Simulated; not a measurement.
What a change of settings does to a run on AlN

The cell comes from COD entry 1523095, which wasn't checked; take it as a given geometry. The listed cell was then made from it by scaling, straining or moving an atom.

First run: DFT, PBE, all-electron PAW with datasets made for the crystal, scalar-relativistic.

Command: `dft run input.yaml --threads 1 --pin off --max-ram 3072MiB --backend cpu --events-out ev --progress --plain --runs-dir out` The run took 5.3 s on 1 thread of Intel(R) Xeon(R) Platinum 8488C (Sapphire Rapids) (shared host), peak memory 0.47 GiB.

```yaml
crystal:
  lattice:
    - [0.0, 2.03734, 1.978]
    - [2.03734, 0.0, 1.978]
    - [2.03734, 2.03734, 0.0]
  atoms:
    - { symbol: Al, position: [0.0, 0.0, 0.0] }
    - { symbol: "N", position: [0.5, 0.5, 0.5] }
kpoints:
  mp_grid: { grid: [10, 10, 10] }
scf:
  occupations: { method: fermi_dirac, width: 0.02 }
hamiltonian:
  xc: pbe
  pseudopotentials: { kind: all_electron, datasets: crystal }
output:
  forces: true
  stress: true
  eigenvalues: true
  efg: { contact_densities: true }
```

Result: converged; pressure 7.51 GPa; gap on the k mesh 4.45 eV; 7 SCF iterations.

The input is then changed:

```diff
@@ -8,7 +8,9 @@
     - { symbol: "N", position: [0.5, 0.5, 0.5] }
 kpoints:
-  mp_grid: { grid: [10, 10, 10] }
+  mp_grid: { grid: [7, 7, 7] }
 scf:
   occupations: { method: fermi_dirac, width: 0.02 }
+  n_extra_bands: 8
+  lower_state_search: full
 hamiltonian:
   xc: pbe
```

Question: What does the second run give?

Answer: It converged; energy at zero smearing +0.7 meV/atom from the first run; pressure 7.50 GPa; gap on the k mesh 4.80 eV (the mesh can miss the band edges); 9 SCF iterations.
